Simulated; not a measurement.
## Strain response of CoTe2

Computed with DFT PBE, scalar-relativistic, plane waves, PAW. (420 eV cutoff, 12×12×8 k-mesh, Gaussian smearing of 0.10 eV, no spin polarisation)

Reference structure (relaxed):

```
CELL_PARAMETERS angstrom
3.78275 0.00000 0.00000
-1.89137 3.27596 0.00000
0.00000 0.00000 5.60948
ATOMIC_POSITIONS crystal
Co 0.00000 0.00000 0.00000
Te 0.66667 0.33333 0.76389
Te 0.33333 0.66667 0.23611
```

Deformation: c alone is stretched, the rest of the cell is held and the atoms relax, all within the symmetry that the strain leaves. Energies are extrapolated to zero smearing. Stress is positive in compression, on the Cartesian axes of the cell above.

A cell with an odd number of electrons and no spin polarisation is a metal by construction and may be lower with spin.

Strains computed: -6.0, -4.0, -2.0, +2.0, +4.0, +6.0 %.

At which strain does the energy stand 0.6 meV/atom over the relaxed crystal with σxx = -0.38, σyy = -0.38, σzz = -0.59 GPa?

+2.0 %.

Wall time of the runs with 3 atoms in the input, where recorded: PBE single point, 11 s; PBE relaxation (6 runs), 20 to 28 s each. They ran on one thread (processor not recorded). The times give a sense of scale, and aren't a controlled comparison. The program was a development build.
